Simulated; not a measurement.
**ZnAg: what symmetry allows forces and stress to be**

```
CELL_PARAMETERS angstrom
1.53125 -2.25471 0.00000
1.60931 2.30735 0.00000
0.00000 0.00000 4.31037
ATOMIC_POSITIONS crystal
Zn 0.50000 0.50000 0.51355
Ag 0.00000 0.00000 0.98645
```

Theory: DFT PBE, scalar-relativistic, plane waves, PAW.

Settings: cutoff 420 eV, Γ-centred mesh 14×14×8 on the computed 2-atom cell, Gaussian smearing of 0.10 eV; no spin polarisation.

This distorted cell has space group P2, with 2 operations.

Without a calculation: in which directions can each atom feel a force?

A force must be left unchanged by every operation that keeps its atom in place, so it lies in the space that those operations leave fixed. Atoms that the group maps onto each other feel forces of one size.
```json
{"atom": "Zn1", "site symmetry": "2", "operations at the site": "2", "equivalent to atom": "1", "allowed force (Cartesian)": "along (0.00, 0.00, 1.00)"}
{"atom": "Ag2", "site symmetry": "2", "operations at the site": "2", "equivalent to atom": "2", "allowed force (Cartesian)": "along (0.00, 0.00, 1.00)"}
```

That leaves 2 independent force components of 6, tied by 1 condition that the forces sum to zero, so 1 remains. A relaxation in this cell that keeps the symmetry moves the atoms in these directions alone.

And the stress tensor?

It must be invariant under the point group, which leaves 4 independent components: yz, xz vanish.

Do the computed values obey this?

Yes. Forces (eV/Å):
```
Zn1  0.000  0.000 -0.771
Ag2  0.000  0.000  0.771
```

Stress (GPa, compression positive, xx yy zz yz xz xy): 8.08 5.82 8.41 0.00 0.00 -2.50. The program imposes the same operations on density, forces and stress, so this confirms the analysis and is no independent test of the calculation.

Cost: 1 run of about 0.76 core-minutes, on Arm Neoverse N1 (shared hosts).